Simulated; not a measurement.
GdGe (Cmcm); U = 2 eV on Gd f.

```
Gd Ge
1.0
     2.14675   -5.43587    0.00000
     2.14675    5.43587    0.00000
     0.00000    0.00000    4.00180
Gd Ge
2 2
Direct
  0.14088 0.85912 0.75000
  0.85912 0.14088 0.25000
  0.41956 0.58044 0.75000
  0.58044 0.41956 0.25000
```

The source of the geometry is a structure from the Materials Project; atoms and cell stay fixed.

Settings: PBE, 6×6×6 k mesh, Fermi–Dirac smearing of 0.03 eV. PAW means the program on its default frozen-core files. Site moments are integrated in spheres about the atoms. Start moments (μB): Gd1 7, Gd2 7. DFT+U (Dudarev's form): U = 2.0 eV on Gd f.

The self-consistent cycle went as follows.

```
iteration  Harris–Foulkes energy less the last (meV)  density residual (eV)   M (μB)  ∫|m| (μB)
        1                                   -413.149                4.2e+00  14.2369    14.3292
        2                                    276.139                2.0e+00  14.3196    14.4293
        3                                    276.127                2.2e-01  14.5352    14.6856
        4                                     -2.454                8.6e-02  14.6959    14.8739
        5                                     -6.175                8.2e-03  14.7111    14.8903
        6                                      0.144                1.3e-03  14.7172    14.8973
        7                                      0.275                1.9e-04  14.7175    14.8980
        8                                     -0.002                2.0e-05  14.7149    14.8946
        9                                      0.003                2.3e-06  14.7150    14.8945
       10                                      0.000                1.5e-07  14.7148    14.8941
       11                                      0.000                9.0e-09  14.7147    14.8941
```

Site moments (μB): Gd1 7.12, Gd2 7.12, Ge3 -0.03, Ge4 -0.03. Cell moment 14.71 μB.

Spin–orbit coupling is left out although heavy atoms are present. With open f shells a run can end in a state that isn't the lowest. None of this fixes the real material's magnetic order: only patterns that fit the cell were computed, without spin fluctuations and on one mesh and smearing, with a functional that can overstate moments.

The run behind this (4 atoms in its input) took 29 s of wall time on 2 threads of Arm Neoverse V1, with a peak memory of 0.77 GiB. Launch command: `dft run input.yaml --threads 2 --pin off --max-ram 6144MiB --backend cpu --events-out ev --progress --plain --runs-dir out`. The host was shared, and the program was a development build.
